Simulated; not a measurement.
Crystal: AgAu.

```
Au Ag
1.0
     1.45759    0.84154    4.73064
    -1.45759    0.84154    4.73064
     0.00000   -1.68308    4.73064
Au Ag
1 1
Direct
  0.50000 0.50000 0.50000
  0.00000 0.00000 0.00000
```

The cell comes from a database or a generator and needn't be the stable form of this composition.

Program: an electronic-structure code. Alike in all runs: task single point; potentials or basis built-in PAW; cell as given; cutoff (eV) 420; smearing fermi-dirac 0.05 eV; the mesh is coarse, so values aren't converged.

Q: Order these runs on this cell by their pressure, lowest first.
A. level B3LYP; spin off; k mesh 6 × 6 × 6
B. level PBEsol0; spin off; k mesh 6 × 6 × 6
C. level PBE0; spin off; k mesh 6 × 6 × 6
D. level HSE06; spin SOC, no magnetisation; k mesh 5 × 5 × 5

A: B (-3.3 GPa), D (-0.8 GPa), C (2.1 GPa), A (9.8 GPa).

Caveats: all runs use coarse meshes; the PAW data sets come from PBE, with cores solved anew for the run's functional, which leaves a small shift of forces and pressure; the thresholds are loose for stress.

Timing: 4 timed runs behind this (inputs of 2 atoms) took 23 to 58 s of wall time each, on 2 threads of various AMD EPYC, Arm Neoverse and Intel Xeon processors, plus one NVIDIA H100 GPU for 2 of the runs. The hosts were shared, and the program was a development build.
